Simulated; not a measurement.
Runs of the program on NbRu. Symmetry: C2/m, No. 12, monoclinic system. The conventional cell has a = 4.658 Å, b = 3.274 Å, c = 4.237 Å, α = 90.00°, β = 90.20°, γ = 90.00°. Around Ru (site symmetry 2/m) lie 4 Nb at 2.68 Å and 4 Ru at 2.85 Å. Nb (site symmetry 2/m) has 4 Ru at 2.68 Å and 4 Nb at 2.85 Å as nearest neighbours. The cell comes from a database or a generator and needn't be the stable form of this composition.

```tsv
task	level	potentials or basis	spin	k mesh	cutoff (eV)	basis error allowed	mesh quality	pressure (GPa)
single point	PBEsol	all-electron LAPW, scalar-relativistic	off	10 × 10 × 6	263	0.001 eV/atom	not flagged	-10.2
band structure	PBEsol	all-electron LAPW, scalar-relativistic	off	8 × 8 × 4	263	0.001 eV/atom	coarse	-9.9
band structure	PBEsol	all-electron LAPW, relativistic spinors	SOC, no magnetisation	8 × 8 × 4	263	0.001 eV/atom	coarse	(a)
band structure	LDA	all-electron LAPW, scalar-relativistic	off	10 × 10 × 6	263	0.001 eV/atom	not flagged	-14.7
```

Alike in all rows: cell as given; smearing fermi-dirac 0.05 eV.

Question: Fill in the values left out.

Answer: (a) -9.8.

Caveats: some runs use coarse meshes; the k mesh is thin for a metal, which can move the energy by tens of meV per atom (some runs).

Not every run made on this cell is shown here.

Wall times with 2 atoms in the input: PBEsol single point, 43 s; LDA band structure, 67 s; PBEsol band structure, 77 s; PBEsol band structure with spin-orbit coupling, 9.1 min. They ran on one thread of various AMD EPYC, Arm Neoverse and Intel Xeon processors. Each time covers all that its run computed. The hosts were shared, so the times are rough. The program was a development build.
